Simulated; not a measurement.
HfOs: one input, then a changed one

The cell is COD entry 1523505, as deposited and not checked against the literature; nothing was relaxed.

First run: DFT, LDA, all-electron LAPW, scalar-relativistic.

Command: `dft run input.yaml --threads 1 --pin off --max-ram 2048MiB --backend cpu --events-out ev --progress --plain --runs-dir out` The run took 18 s on 1 thread of Intel(R) Xeon(R) 6975P-C (Granite Rapids), with other jobs on the host, peak memory 0.48 GiB.

```yaml
crystal:
  lattice:
    - [3.239, 0.0, 0.0]
    - [0.0, 3.239, 0.0]
    - [0.0, 0.0, 3.239]
  atoms:
    - { symbol: Hf, position: [0.0, 0.0, 0.0] }
    - { symbol: Os, position: [0.5, 0.5, 0.5] }
kpoints:
  mp_grid: { grid: [10, 10, 10] }
  band_path:
    path:
      - [0.0, 0.0, 0.0]
      - [0.0, 0.5, 0.0]
      - [0.5, 0.5, 0.0]
      - [0.0, 0.0, 0.0]
      - [0.5, 0.5, 0.5]
      - [0.0, 0.5, 0.0]
      - [0.5, 0.5, 0.5]
      - [0.5, 0.5, 0.0]
    npoints: 5
scf:
  occupations: { method: fermi_dirac, width: 0.05 }
hamiltonian:
  xc: lda
  pseudopotentials: { kind: all_electron, lapw: { basis_error: 0.001 } }
output:
  forces: true
  stress: true
  eigenvalues: true
```

Result: converged; pressure -8.85 GPa; no gap on the k mesh; 10 SCF iterations.

Spin–orbit coupling is left out, though it moves levels of the heavy atoms by tenths of an eV or more.

The input is then changed:

```diff
@@ -8,5 +8,5 @@
     - { symbol: Os, position: [0.5, 0.5, 0.5] }
 kpoints:
-  mp_grid: { grid: [10, 10, 10] }
+  mp_grid: { grid: [15, 15, 15] }
   band_path:
     path:
@@ -23,5 +23,5 @@
   occupations: { method: fermi_dirac, width: 0.05 }
 hamiltonian:
-  xc: lda
+  xc: pbe
   pseudopotentials: { kind: all_electron, lapw: { basis_error: 0.001 } }
 output:
```

Q: Predict the outcome of the changed run.

A: It converged; pressure 4.66 GPa; no gap on the k mesh; 10 SCF iterations.

The results part of its log:

```
SCF 1 converged in 10 iterations: F = -879677.463635 eV  dr2 = 9.86e-8
NSCF: frozen V_eff on 36 k-points
SCF converged after 10 iterations
Free energy (F): -879677.463635 eV
Harris-Foulkes:  -879677.463635 eV  (|F-HF|=2.47e-8)
Internal energy: -879677.460240 eV  (E = F + TS)
E sigma→0 (E₀):  -879677.461937 eV
Entropy (-TS):   -0.003395 eV (-1.697 meV/atom)
Fermi energy:    26.773105 eV
--- Per-component energies (eV) ---
  E_band       = -6331.113510
  E_kinetic    = 985795.327378
  E_xc         = -17675.843671
  E_electrostatic = -1847796.943947  (all electrons and nuclei)
  E_smearing   = -0.003395  (= −TS)
  E_closure    = 0.000000  (closes the sum)
  E_atoms      = -879657.832332  (free atoms, spherical and without spin; not in F)
  Σ components = -879677.463635   (vs F -879677.463635, Δ=0.00e0)
  Basis errors (estimates in eV, not in F): energy 2.7e-4 per atom: plane waves 2.2e-4 (1.2e-4 summed), levels above the bands 2.0e-105, relativity 7.3e-8, radial functions 4.2e-5, core shells 4.8e-7; eigenvalues (radial functions only) 3.7e-6; not estimated: angular momenta, meshes, grids; target (lapw.basis_error) 1.0e-3; muffin-tin radii Hf 1.425 Å, Os 1.380 Å
--- Forces (eV/Å), atoms counted from 1 ---
  atom   1  Hf    -0.00000000     0.00000000     0.00000000
  atom   2  Os    -0.00000000     0.00000000     0.00000000
  max |Σ_I F_I| component: 8.68e-30 eV/Å
--- Stress (GPa, compression-positive) ---
        4.664920       0.000000       0.000000
        0.000000       4.664920       0.000000
        0.000000       0.000000       4.664920
  P = ⅓ Tr σ = 4.6649 GPa (46.649 kbar)
--- Band table (eV; the first three rows and the last of 120) ---
  k-point 0: bands = ["-346.5210", "-346.5210", "-346.5210", "-240.2679", "-240.2679", "-240.1873", "-240.1873", "-240.1873", "-174.3952", "-174.3952", "-174.3817", "-174.3817", "-174.3817", "-59.1675", "-34.9938", "-19.8070", "-19.8070", "-19.8070", "-19.7620", "-19.7620", "-19.7620", "-19.7056", "-18.5861", "-18.5861", "-18.5861", "-3.5507", "-3.5507", "-3.5507", "15.0836", "15.0836", "15.0836", "15.0950", "15.0950", "15.0950", "15.1079", "17.7763", "21.4648", "21.4648", "25.1977", "25.1977", "25.1977", "29.3034", "29.3034", "32.8444", "32.8444", "32.8444", "34.8189", "34.8189", "34.8189", "41.4113"]
  k-point 1: bands = ["-346.5210", "-346.5210", "-346.5210", "-240.2679", "-240.2679", "-240.1873", "-240.1873", "-240.1873", "-174.3952", "-174.3952", "-174.3817", "-174.3817", "-174.3817", "-59.1674", "-34.9932", "-19.8070", "-19.8070", "-19.8070", "-19.7621", "-19.7620", "-19.7620", "-19.7056", "-18.5896", "-18.5857", "-18.5857", "-3.5691", "-3.5503", "-3.5503", "15.0822", "15.0841", "15.0841", "15.0929", "15.0951", "15.0951", "15.1071", "17.8791", "21.5137", "21.5416", "25.1834", "25.1834", "25.2302", "29.1644", "29.3466", "32.2477", "32.2477", "32.7624", "34.4539", "35.5206", "35.5206", "41.5321"]
  k-point 2: bands = ["-346.5210", "-346.5210", "-346.5210", "-240.2679", "-240.2679", "-240.1873", "-240.1873", "-240.1873", "-174.3952", "-174.3952", "-174.3817", "-174.3817", "-174.3817", "-59.1671", "-34.9915", "-19.8072", "-19.8069", "-19.8069", "-19.7621", "-19.7620", "-19.7620", "-19.7056", "-18.5994", "-18.5843", "-18.5843", "-3.6207", "-3.5493", "-3.5493", "15.0785", "15.0851", "15.0851", "15.0874", "15.0962", "15.0962", "15.1047", "18.1814", "21.6586", "21.7587", "25.1460", "25.1460", "25.3250", "28.7761", "29.4512", "31.2658", "31.2658", "32.5310", "33.6081", "36.8170", "36.8170", "41.8598"]
  k-point 119: bands = ["-346.5210", "-346.5210", "-346.5210", "-240.2679", "-240.2679", "-240.1873", "-240.1873", "-240.1873", "-174.3952", "-174.3952", "-174.3817", "-174.3817", "-174.3817", "-59.1599", "-34.9473", "-19.8083", "-19.8083", "-19.8083", "-19.7613", "-19.7613", "-19.7613", "-19.7059", "-18.6541", "-18.6538", "-18.6538", "-3.8680", "-3.8680", "-3.8665", "15.0764", "15.0785", "15.0785", "15.0786", "15.1110", "15.1110", "15.1112", "23.4576", "23.5683", "23.5683", "24.6863", "24.7242", "24.7242", "27.4812", "27.4812", "31.3052", "32.9999", "32.9999", "35.3171", "37.4726", "37.6268", "37.6268"]
```
